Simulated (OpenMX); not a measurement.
PbO (Litharge) in OpenMX: convergence with VNA

PbO (Litharge):

```
CELL_PARAMETERS angstrom
3.99000 0.00000 0.00000
0.00000 3.99000 0.00000
0.00000 0.00000 5.01000
ATOMIC_POSITIONS crystal
Pb 0.51530 0.01524 0.76552
Pb 0.98208 0.50450 0.27086
O 0.46143 0.49551 0.01156
O 0.98441 0.00854 0.93777
```

The cell isn't the ideal one: atoms moved at random, drawn with an rms of 0.15 Å.

| Quantity | Value |
| --- | --- |
| Program | OpenMX 3.8.5 |
| Task | convergence study |
| Functional | PBE |
| Potentials or basis | OpenMX 2013 PBE set, Pb8.0-s3p2d2, O6.0-s2p2, grid cutoff 500 Ry |
| k mesh | 5 × 5 × 5 |
| Occupations | fermi-dirac, width 0.05 eV |
| Spin | no spin polarisation |

These are the settings of the first run; the series varies VNA, with any setting tied to it.

Hardware: 1 thread of Arm Neoverse N1, on a shared host.

| VNA | energy less the tightest run, at zero smearing (meV/atom) | pressure (GPa) | largest force (eV/Å) | gap on the mesh (eV) | SCF cycles | CPU time (s) | peak memory (GiB) |
| --- | --- | --- | --- | --- | --- | --- | --- |
| 1 3 | 118.93 | 8.30 | 3.265 | 1.021 | 20 | 260 | 1.6 |
| 2 4 | 37.16 | 7.53 | 3.200 | 1.093 | 20 | 270 | 1.6 |
| 3 6 | -8.70 | 6.97 | 3.370 | 1.057 | 16 | 230 | 1.6 |
| 4 8 | -5.92 | 7.12 | 3.412 | 1.041 | 20 | 280 | 1.6 |
| 5 10 | 1.55 | 7.28 | 3.338 | 1.049 | 20 | 290 | 1.7 |
| 6 12 | 0.44 | 7.28 | 3.321 | 1.049 | 20 | 300 | 1.7 |
| 6 16 | 0.00 | 7.27 | 3.321 | 1.049 | 20 | 310 | 1.8 |

Against the tightest run, the energy stays within 1 meV/atom from 6 12 on; the pressure stays within 0.1 GPa from 5 10 on; the largest force stays within 0.005 eV/Å from 6 12 on; the gap on the mesh stays within 0.01 eV from 3 6 on. The tightest run that finished is the yardstick and may itself not be fully converged.

Caveat, for the tightest run too: spin-orbit coupling is left out, which as a rule narrows the gap of such compounds by several tenths of an eV; an odd mesh through Γ misses points on the zone boundary, where band edges often lie; the basis of atomic orbitals isn't converged, which shifts pressures, moduli and gaps.
